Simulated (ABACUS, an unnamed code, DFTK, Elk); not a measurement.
Fitting the PBE energy curve of GaAs

Space group F-43m (No. 216). a = 5.654 Å, b = 5.654 Å, c = 5.654 Å, α = 90.00°, β = 90.00°, γ = 90.00°
```tsv
atom	site	symmetry	x	y	z
As	4c	-43m	0.2500	0.2500	0.2500
Ga	4a	-43m	0.0000	0.0000	0.0000
```

The cell was scaled at fixed shape and fractions and run with the unnamed code, SPMS NC, cutoff 925 eV; PBE, k mesh 8 × 8 × 8 on the cell of 2 atoms, fixed occupations, no spin polarisation, no spin-orbit coupling.

| V (Å³/atom) | energy over the lowest row (meV/atom) |
| --- | --- |
| 21.2342 | 63.27 |
| 21.6860 | 40.93 |
| 22.1378 | 24.00 |
| 22.5896 | ? |
| 23.0414 | 4.17 |
| 23.4932 | 0.33 |
| 23.9450 | 0.00 |

Task: Fit the third-order Birch-Murnaghan form, give V0, B0 and B′, and predict the energy left open.

Result: With y = (V0/V)^(2/3), E = E0 + (9 V0 B0/16) [(y - 1)³ B′ + (y - 1)² (6 - 4y)]. Least squares through the rows shown give V0 = 23.7625 Å³/atom, E0 = -0.26 meV, B0 = 61.28 GPa (1 eV/Å³ = 160.218 GPa) and B′ = 4.63, with a largest miss of 0.01 meV. At V = 22.5896 the form with these constants gives 11.91 meV; the run gave 11.91 meV an atom. Other set-ups at this level, from all their volumes (Å³/atom, GPa): ABACUS, PseudoDojo NC SR 0.4.1 PBE standard, plane waves: V0 23.740, B0 60.51; the unnamed code, unnamed-code PAW (earlier soft set): V0 23.710, B0 60.45; DFTK, PseudoDojo SR PBE 0.4.1 standard (PBE): V0 23.742, B0 60.5; Elk, all-electron APW+lo, large basis: V0 23.709, B0 60.5. Measured volume: 22.58 Å³/atom at 300 K (pmc:10405594, doi:10.1107/S1600576723004302), so the fit lies +5.2 % from it. The runs are for a static lattice.

Wall times with 2 atoms in the input: PBE equation of state in the unnamed code (2 runs), 14 to 17 s each on 1 to 2 threads. They ran on various Arm Neoverse and Intel Xeon processors. The times give a sense of scale. The hosts were shared, and the unnamed code was a development build.
